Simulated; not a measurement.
**SnSb: two-dimensional strain map**

Computed with DFT PBEsol, scalar-relativistic, plane waves, PAW. Settings: plane waves to 420 eV, k-mesh 14×14×14 (Γ-centred), Gaussian smearing 0.15 eV. No spin polarisation. Energies are free energies at this smearing, counted from the undisturbed cell; pressure is positive in compression.

The undisturbed cell (as given, not relaxed at this level; it stands at -1.2 GPa, and it needn't be the usual structure):

```
CELL_PARAMETERS angstrom
0.00000 3.06500 3.06500
3.06500 0.00000 3.06500
3.06500 3.06500 0.00000
ATOMIC_POSITIONS crystal
Sn 0.00000 0.00000 0.00000
Sb 0.50000 0.50000 0.50000
```

The cell is strained by p along both x and y and by q along z, fractional coordinates fixed. Points are written (p, q).

Energy above the undisturbed cell in meV/atom (a dash: not computed):

| p \ q | -0.080 | 0.000 | 0.080 |
| --- | --- | --- | --- |
| -0.080 | 336.7 | 195.2 | 219.3 |
| 0.000 | 84.5 | 0.0 | 70.0 |
| 0.080 | 200.1 | 157.9 | – |

Pressure in GPa:

```csv
p \ q,-0.080,0.000,0.080
-0.080,23.5,13.6,8.7
0.000,5.4,-1.2,-4.0
0.080,-1.4,-6.3,–
```

Run times: 8 of the runs behind this (PBEsol single point; inputs of 2 atoms) needed 4 to 14 s of wall time each (median 11 s), on one thread (processor not recorded). The program was a development build.
